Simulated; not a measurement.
## KPF₆, space group R-3: a single point, step by step

Computed with the Python package of the program (0.2.0).

The cells in order, each with its output:

```python
import dft as az
```

```python
crystal = (
    az.Lattice.from_parameters(7.118521, 7.118521, 6.982784, alpha=90, beta=90, gamma=120)
    .space_group(148)
    .atom("K", (0.0, 0.0, 0.5))
    .atom("P", (0.0, 0.0, 0.0))
    .atom("F", (0.79536, 0.250021, 0.468148))
    .primitive()
)
```

```python
# settings of the run
base = (
    crystal.calculation()
    .pseudopotentials("paw")
    .occupations("Fixed")
    .functional("lda")
    .basis(470)
    .scf(tolerance=1e-07)
    .accuracy("low")
    .kpoints(4, 4, 4, center="gamma")
    .band_table()
)
out = base.run(threads=1, backend="cpu")
r = out.report
```

    

```python
r["free_energy_ev"]
```

    -6990.901714447467

```python
n_atoms = len(r["lattice"]["sites"])
print("F =", round(r["free_energy_ev"], 4), "eV for", n_atoms, "atoms")
print("E(sigma -> 0) =", round(r["energy_sigma0_ev"], 4), "eV, TS =", round(r["entropy_ts_ev"], 5), "eV")
print("closed by", r["closed_by"], "after", r["n_iterations"], "iterations")
```

    F = -6990.9017 eV for 8 atoms
    E(sigma -> 0) = -6990.9017 eV, TS = 0.0 eV
    closed by deck_thresholds after 6 iterations

```python
fermi = r["fermi_energy_ev"]
print("levels less the Fermi level (eV) at the first k-points")
for k, levels in list(zip(r["kpoints_frac"], r["eigenvalues_ev"]))[:4]:
    print("k = ({:.3f}, {:.3f}, {:.3f})".format(*k))
    print("   ", " ".join(f"{e - fermi:.3f}" for e in levels))
```

    levels less the Fermi level (eV) at the first k-points
    k = (0.000, 0.000, 0.000)
        -25.100 -23.512 -21.307 -21.268 -21.268 -20.340 -20.340 -8.799 -8.799 -8.796 -8.569 -5.404 -5.404 -5.341 -3.826 -3.826 -3.419 -2.889 -2.889 -1.657 -1.546 -1.546 -1.262 -0.905 -0.905 -0.513 -0.513 0.000 7.294 10.957 11.494 11.494 12.716 12.716 13.114
    k = (0.000, 0.000, 0.250)
        -25.090 -23.502 -21.339 -21.282 -21.251 -20.358 -20.333 -9.013 -8.821 -8.793 -8.217 -5.500 -5.455 -5.406 -3.790 -3.592 -3.388 -2.910 -2.823 -1.622 -1.570 -1.464 -1.447 -1.170 -0.913 -0.484 -0.402 -0.080 7.954 10.846 11.225 11.516 12.241 12.438 12.838
    k = (0.000, 0.000, -0.500)
        -25.079 -23.492 -21.384 -21.281 -21.233 -20.377 -20.327 -9.114 -8.846 -8.786 -7.965 -5.622 -5.502 -5.442 -3.812 -3.414 -3.214 -2.845 -2.758 -1.964 -1.677 -1.444 -1.352 -1.267 -0.920 -0.472 -0.310 -0.174 9.028 10.071 10.987 11.896 11.950 12.203 12.740
    k = (0.000, 0.250, 0.250)
        -25.080 -23.488 -21.344 -21.311 -21.251 -20.361 -20.339 -8.964 -8.833 -8.820 -8.176 -5.559 -5.465 -5.406 -3.667 -3.482 -3.393 -2.881 -2.849 -1.682 -1.552 -1.466 -1.379 -1.328 -1.056 -0.432 -0.350 -0.147 8.591 10.503 11.278 11.663 12.015 12.505 12.725

```python
used = r["setup"]
print("cutoffs (eV):", used["ecut_ev"], used["ecutrho_ev"], " FFT grid:", used["fft_dense"])
print("cell volume {:.3f} A^3, {} symmetry operations".format(used["cell_volume_ang3"], used["n_sym_ops"]))
```

    cutoffs (eV): 470.0 1880.0  FFT grid: [36, 36, 36]
    cell volume 102.145 A^3, 6 symmetry operations

Notes:
- These settings explore the input space; cutoff and mesh may be short of convergence.
- With fixed filling the reported Fermi level is the top filled level among the k-points of the SCF.
- This cell is a computed structure, which may not be the phase found in nature.
- Levels are Kohn-Sham eigenvalues on this mesh.
- It ran for 2.3 s on 1 thread of Intel(R) Xeon(R) Platinum 8488C (Sapphire Rapids), with other jobs on the host, peak memory 0.43 GiB.

(Lines on the test bed's own set-up are left out of the output.)
